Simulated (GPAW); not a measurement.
# SnS (Cmcm) in GPAW: single point with PBEsol

Aim: the single point of SnS with PBEsol.

Program: GPAW 26.7.0. These are calculated values, not measurements. Logs are shortened: lines on timing, memory, paths and dates and some standing lists are left out, and cuts for length are marked. The log counts tension as positive stress, the text compression.

## 1. Starting point

Symmetry: Cmcm, No. 63, orthorhombic system. The conventional cell has a = 4.148 Å, b = 11.480 Å, c = 4.177 Å, α = 90.00°, β = 90.00°, γ = 90.00°. Sn (site symmetry m2m) is surrounded by 5 S at 2.63 to 2.96 Å. S (site symmetry m2m) is surrounded by 5 Sn at 2.63 to 2.96 Å.

Measurements of this composition are mostly on another form, of space group No. 62.

## 2. Single point, PBEsol

File run.py:

```python
from ase import Atoms
from ase.dft.bandgap import bandgap
from ase.io import write
from ase.units import GPa
from gpaw import GPAW, PW, setup_paths

setup_paths.insert(0, '.')

atoms = Atoms(['Sn', 'Sn', 'S', 'S'],
              cell=[[2.074, -5.74, 0.0],
                    [2.074, 5.74, 0.0],
                    [0.0, 0.0, 4.177]],
              scaled_positions=[[0.12, 0.88, 0.75],
                                [0.88, 0.12, 0.25],
                                [0.349, 0.651, 0.75],
                                [0.651, 0.349, 0.25]],
              pbc=True)

calc = GPAW(mode=PW(450),
            xc='PBEsol',
            kpts={'size': (6, 6, 5), 'gamma': True},
            occupations={'name': 'fermi-dirac', 'width': 0.05},
            nbands=33,
            maxiter=120,
            txt='gpaw.txt')
atoms.calc = calc
energy = atoms.get_potential_energy()
forces = atoms.get_forces()
stress = atoms.get_stress()
calc.write('gs.gpw')
write('result.traj', atoms)
print(f'Energy: {energy:.6f} eV')
print('Forces (eV/A):')
print(forces.round(4))
print('Stress (GPa):', (stress / GPa).round(3))
print('Fermi level:', round(calc.get_fermi_level(), 4), 'eV')
print(f'Gap: {bandgap(calc)[0]:.4f} eV, direct: {bandgap(calc, direct=True)[0]:.4f} eV')
```

Potentials or basis: PAW data sets generated in the run's folder for this functional, pw.

Command:

```sh
gpaw-setup -f PBEsol S Sn
OMP_NUM_THREADS=1 python run.py
```

gpaw.txt:

```text
__  _  _
 | _ |_)|_||  |
 |__||  | ||/\| - 26.7.0

Input parameters:
  mode=PW(ecut=450.00000000000006),
  kpts=MonkhorstPack(size=(6, 6, 5), gamma=True),
  maxiter=120,
  nbands=33,
  occupations=Occupations(name='fermi-dirac', width=0.05),
  xc=XC(name='PBEsol')

Diagonalizing LCAO Hamiltonian
Converting LCAO to pw mode

             Sn
           S

         S
       Sn

Atoms  # Å, Bohr magnetons
|   | symbol |        x |         y |        z |    initial magnetic moments |
|---|--------|----------|-----------|----------|-----------------------------|
| 0 |     Sn | 2.074000 |  4.362400 | 3.132750 | ( 0.0000,  0.0000,  0.0000) |
| 1 |     Sn | 2.074000 | -4.362400 | 1.044250 | ( 0.0000,  0.0000,  0.0000) |
| 2 |      S | 2.074000 |  1.733480 | 3.132750 | ( 0.0000,  0.0000,  0.0000) |
| 3 |      S | 2.074000 | -1.733480 | 1.044250 | ( 0.0000,  0.0000,  0.0000) |

Unit cell  # Å
| periodic |        x |         y |        z |  lengths |     angles |
|----------|----------|-----------|----------|----------|------------|
|      yes | 2.074000 | -5.740000 | 0.000000 | 6.103202 |  90.000000 |
|      yes | 2.074000 |  5.740000 | 0.000000 | 6.103202 |  90.000000 |
|      yes | 0.000000 |  0.000000 | 4.177000 | 4.177000 | 140.267987 |

Number of symmetries: 4
Symmetry operations  # r_c * U_cc + t_c -> r_c
|   | kind |            matrix            |
|---|------|------------------------------|
| 0 |  E   |  1, 0, 0,  0, 1, 0,  0, 0, 1 |
| 1 |  C2  |  0, 1, 0,  1, 0, 0,  0, 0,-1 |
| 2 |  σ   |  0,-1, 0, -1, 0, 0,  0, 0, 1 |
| 3 |  i   | -1, 0, 0,  0,-1, 0,  0, 0,-1 |

BZ-sampling:
  Number of BZ points: 180
  Number of IBZ points: 55

  Monkhorst-Pack size: [6, 6, 5]
  Monkhorst-Pack shift: [0.08333333333333333, 0.08333333333333333, 0.0]

K-points  # in reciprocal-cell coordinates
|     |                                coordinates |     weight |
|-----|--------------------------------------------|------------|
|   0 | (  0.00000000,   0.00000000,   0.00000000) | 0.00555556 |
|   1 | (  0.00000000,   0.00000000,   0.20000000) | 0.01111111 |
|   2 | (  0.00000000,   0.00000000,   0.40000000) | 0.01111111 |
|   3 | (  0.16666667,  -0.16666667,  -0.40000000) | 0.01111111 |
|   4 | (  0.16666667,  -0.16666667,  -0.20000000) | 0.01111111 |
|   5 | (  0.16666667,  -0.16666667,   0.00000000) | 0.01111111 |
|   6 | (  0.16666667,  -0.16666667,   0.20000000) | 0.01111111 |
|   7 | (  0.16666667,  -0.16666667,   0.40000000) | 0.01111111 |
|   8 | (  0.16666667,   0.00000000,  -0.40000000) | 0.02222222 |
|   9 | (  0.16666667,   0.00000000,  -0.20000000) | 0.02222222 |
| ... |                                            |            |
|  54 | (  0.50000000,   0.50000000,   0.40000000) | 0.01111111 |

Plane wave coefficients: 2171
Cutoff: 450.00000000000006 eV

Spin-components: 1 (collinear spins)
Bands:           33
Projectors:      22
Spin-degeneracy: 2
Datatype:        complex128

Parallelization:
  kpt:    1
  domain: 1
  band:   1

Density:
  Valence electrons: 40.0
  Components: 1
  Grid points: [30 30 21]
  Charge: 0.0  # |e|

Potential:
  Grid points: [30 30 21]

species:
  Sn:
    name:    Tin
    Z:       50.0
    valence: 14
    core:    36
    charge:  0.0  # [|e|]
    compensation charges:
      type: gauss
      rc: 0.38  # [Å]
      lmax: 2
    cutoffs:
      filter: 2.23  # [Å]
      core: 2.35  # [Å]
    projectors
    | kind |    occ | energy [eV] | rcut [Å] |
    |------|--------|-------------|----------|
    |   5s |  2.000 |     -10.584 |    1.201 |
    |   5p |  2.000 |      -3.711 |    1.270 |
    |   4d | 10.000 |     -25.798 |    1.185 |
    |    s |        |      16.628 |    1.201 |
    |    p |        |      23.501 |    1.270 |
    |    d |        |       1.413 |    1.185 |

    Using partial waves for Sn as LCAO basis

  S:
    name:    Sulfur
    Z:       16.0
    valence: 6
    core:    10
    charge:  0.0  # [|e|]
    compensation charges:
      type: gauss
      rc: 0.24  # [Å]
      lmax: 2
    cutoffs:
      filter: 1.77  # [Å]
      core: 1.66  # [Å]
    projectors
    | kind |    occ | energy [eV] | rcut [Å] |
    |------|--------|-------------|----------|
    |   3s |  2.000 |     -17.192 |    0.974 |
    |   3p |  4.000 |      -6.978 |    0.979 |
    |    s |        |      10.020 |    0.974 |
    |    p |        |      20.234 |    0.979 |
    |    d |        |       0.000 |    0.900 |

    Using partial waves for S as LCAO basis

Reference energy: -357552.205351  # eV

eigensolver:
  PPCG
  Converge bands: occupied
  niter=2

density mixing:
  MSR1-Mixer
  Pratt-step length: 0.05
  Maximum mixing coefficient: 0.75
  Old densities: 10
  SVD Regularization: 0.005
  Good broyden scale: 1.0
  Trust region scale: 1.0
  Backstep threshold: 4.0
  History deletion threshold: 6.0
  Fourier metric: weight=20.0, sigma=0.015

occupation numbers:
  Fermi-Dirac:
    width: 0.0500  # eV

poisson solver:
  ecut: 3600.0000000000005  # eV

xc functional:
  name: PBEsol with 2 nearest neighbor stencil

convergence criteria:
- Maximum [total energy] change in last 3 cyles: 0.0005 eV / valence electron
- Maximum integral of absolute [dens]ity change: 0.0001 electrons / valence electron
- Maximum integral of absolute [eigenst]ate change: 4e-08 eV^2 / valence electron
maximum number of iterations: 120

SCF iterations
|iter     | |      energy | eigst |  dens |
|---------|-|-------------|-------|-------|
|iter:   1| |  -19.926151 | -0.06 |       |
|iter:   2| |  -19.789900 | -1.94 | -1.24 |
|iter:   3| |  -19.324716 | -1.95 | -1.29 |
|iter:   4| |  -19.318869 | -3.06 | -1.85 |
|iter:   5| |  -19.316889c| -3.81 | -2.24 |
|iter:   6| |  -19.316713c| -4.68 | -2.63 |
|iter:   7| |  -19.316722c| -6.08 | -3.40 |
|iter:   8| |  -19.316723c| -7.33 | -3.99 |
|iter:   9| |  -19.316723c| -7.89c| -4.73c|

Converged in 9 steps
Energy contributions relative to reference atoms: (reference = -357552.205351)

Energy contributions:
  Kinetic:          13.568752
  Coulomb:         -15.974956
  Zero:              0.121636
  External:          0.000000
  Xc:              -17.032148
  Entropy:          -0.000014
  Spinorbit:         0.000000
  ----------------------------
  Free energy:     -19.316730
  Extrapolated:    -19.316723

dipole moment: (0.000006, 0.000000, 0.000006)  # |e|*Ang

Fermi level: 5.680
Eigenvalues  # (at kpt = [0.000, 0.000, 0.000])
| band index |      eig [eV] | occ [0-2] |
|------------|---------------|-----------|
|          0 |       -15.754 |     2.000 |
|        ... |               |           |
|         12 |        -0.419 |     2.000 |
|         13 |        -0.148 |     2.000 |
|         14 |         0.982 |     2.000 |
|         15 |         1.980 |     2.000 |
|         16 |         2.417 |     2.000 |
|         17 |         3.266 |     2.000 |
|         18 |         3.750 |     2.000 |
|         19 |         4.916 |     2.000 |
|         20 |         9.188 |     0.000 |
|         21 |         9.306 |     0.000 |
|         22 |         9.471 |     0.000 |
|         23 |         9.809 |     0.000 |
|         24 |        10.528 |     0.000 |
|         25 |        11.130 |     0.000 |
|         26 |        11.149 |     0.000 |
|         27 |        11.708 |     0.000 |
|        ... |               |           |
|         32 |        15.338 |     0.000 |

Gap: 0.744 eV
Transition (v -> c):
  (s=0, k=39, n=19, [0.50, 0.00, 0.00]) -> (s=0, k=52, n=20, [0.50, 0.50, 0.00])
Direct/indirect transitions are different
Direct gap: 1.160 eV
Transition at: (s=0, k=52, n=19, [0.50, 0.50, 0.00])

Forces  # eV/Ang
|       x |        y |        z |
|---------|----------|----------|
| 0.00000 | -0.49269 |  0.00008 |  # Sn   0
| 0.00000 |  0.49269 | -0.00008 |  # Sn   1
| 0.00000 |  0.10351 | -0.00005 |  # S    2
| 0.00000 | -0.10351 |  0.00005 |  # S    3

Stress tensor  # eV/Ang^3
|         x |         y |         z |
|-----------|-----------|-----------|
|  0.036857 | -0.000000 |  0.000000 |
| -0.000000 |  0.028154 | -0.000000 |
|  0.000000 | -0.000000 |  0.037516 |

# Writing to gs.gpw (mode='')
```

Wall time 79 s (1 thread of Arm Neoverse V2, shared host); peak memory 0.24 GiB.

What came out:

- Free energy: -19.3167 eV
- Pressure: -5.5 GPa
- Largest force: 0.493 eV/Å
- Band gap on the k mesh: 0.74 eV, indirect (least direct gap 1.16 eV)

Forces in eV/Å, atoms in the order of the input:
```
Sn   0.000 -0.493  0.000
Sn   0.000  0.493  0.000
S    0.000  0.104  0.000
S    0.000 -0.104  0.000
```

Levels at points of the mesh, in eV from the valence-band top:
| k point | band 18 | band 19 | band 20 | band 21 | band 22 | band 23 |
| --- | --- | --- | --- | --- | --- | --- |
| (0.00, 0.00, 0.00) | -2.00 | -1.52 | -0.35 | 3.92 | 4.04 | 4.21 |
| (0.50, 0.00, 0.00) | -1.57 | -0.61 | 0.00 | 1.58 | 1.62 | 1.65 |
| (0.50, 0.50, 0.00) | -1.76 | -1.49 | -0.42 | 0.74 | 3.51 | 4.06 |

Caveat: the cutoff is short for stress and forces, so pressures can be off by a GPa or more; spin-orbit coupling is left out, which moves the levels of the heavy elements; an odd mesh through Γ misses points on the zone boundary, where band edges often lie; the cell was measured hot, at 905 K; the program warned that so skewed a cell can give wrong results.
